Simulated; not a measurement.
**Notes on MgAl2C2**

```
Al C Mg
1.0
     3.37488    0.00000    0.00000
    -1.68744    2.92273    0.00000
     0.00000    0.00000    5.81334
Al C Mg
2 2 1
Direct
  0.33333 0.66667 0.37730
  0.66667 0.33333 0.62270
  0.33333 0.66667 0.73460
  0.66667 0.33333 0.26540
  0.00000 0.00000 0.00000
```

Level: PBE, no spin polarisation; 420 eV; 9×9×5 Γ-centred mesh; gaussian occupations (width 0.2394 eV); the program, fixed geometry.

**Forces.** The largest is on Al1 (and as large on other atoms): 3.08 eV/Å, components (0.00, 0.00, -3.08). It makes 72° with the line to a nearest neighbour, C4 at 2.05 Å.
**Stress.** The pressure is 3.4 GPa (compression positive), so with the atoms held at these fractions the cell would first expand; the forces are large, so a full relaxation may end otherwise. The principal stresses 1.4, 4.4, 4.4 GPa differ, so its shape would change too.
**Formation energy.** 0.04 eV an atom against the elements' usual phases (free molecules for gases, crystals otherwise, with no correction for O₂ or N₂), too near zero to call. Relaxing would lower it.
**Band edges.** Within 0.7 eV of the edges, the states project mainly on C p (90 %) below the gap and on Al p (43 %), C s (18 %) and C p (13 %) above it.
**Electronic structure.** The gap is 1.61 eV, indirect (the least direct gap found is 2.58 eV).

Origin: a database entry at a rescaled volume. Caveats: forces this large suggest misplaced atoms in the database entry; atoms or cell far from equilibrium; wide smearing.

Timing: the run behind this (5 atoms in its input) needed 69 s of wall time on one thread (processor not recorded). The program was a development build.
